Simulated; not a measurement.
**How much do the gradients of RbMgCO3F depend on the method?**

Cell: a computed structure from the Materials Project (it need not be an observed phase), taken as it stands.

Space group P-62m (No. 189); a = 9.1729, c = 4.0178 Å, γ = 120.00°.

```csv
site,Wyckoff,site symmetry,x,y,z
Rb,3f,m2m,0.0000,0.3825,0.0000
Mg,3g,m2m,0.0000,0.7188,0.5000
C7,2d,-6..,0.6667,0.3333,0.5000
C9,1b,-62m,0.0000,0.0000,0.5000
O10,6k,m..,0.7990,0.4823,0.5000
O16,3g,m2m,0.0000,0.1415,0.5000
F,3f,m2m,0.7211,0.0000,0.0000
```

One atom of each set is listed.

First run. Method: Kohn–Sham DFT, PBE, plane waves and PAW, scalar-relativistic, 420 eV cutoff, Γ-centred 3×3×6 k-points, Fermi–Dirac smearing 0.02 eV.

```
site  V_zz (10²¹ V/m²)     η
  Rb             -2.45  0.13
  Mg             -0.95  0.21
  C7              2.07  0.00
  C9              2.25  0.00
 O10             13.03  0.84
 O16             11.45  0.47
   F              5.87  0.09
```

Second run. The same atoms and settings, except that the functional is LDA.

Q: Given the first result, estimate the second.

A: 

| site | V_zz | η | change of V_zz |
| --- | --- | --- | --- |
| Rb | -2.45 | 0.08 | 0.00 |
| Mg | -0.87 | 0.28 | +0.08 |
| C7 | 2.07 | 0.00 | 0.00 |
| C9 | 2.24 | 0.00 | -0.01 |
| O10 | 12.57 | 0.86 | -0.46 |
| O16 | 10.97 | 0.48 | -0.48 |
| F | 5.91 | 0.08 | +0.04 |

The largest change of V_zz is on O16, from 11.45 to 10.97. In per cent, |V_zz| changes by 0 on Rb, -9 on Mg, 0 on C, -4 to -3 on O, +1 on F (all sites that start above 0.5).

Without spin–orbit coupling (the program notes it for Rb) the gradients can shift by some per cent, and by up to a factor of two, as the program warns.
For the first run: The largest force is 0.3 eV/Å, so the atoms aren't at the calculated equilibrium and relaxing them would move these values.
For the second run: At this cell the LDA pressure is -8 GPa, so with LDA the cell would shrink if it were relaxed. The largest force is 0.9 eV/Å, so the atoms aren't at the calculated equilibrium and relaxing them would move these values.

Time and hardware: of two timed runs behind this (inputs of 21 atoms), the shorter took 44 s of wall time and the longer 47 s, on one thread of Arm Neoverse V2. Launch command: `dft run input.yaml --threads 1 --pin off --max-ram 2560MiB --backend cpu --events-out ev --progress --plain --runs-dir out`. The hosts were shared with other jobs. The program was a development build.
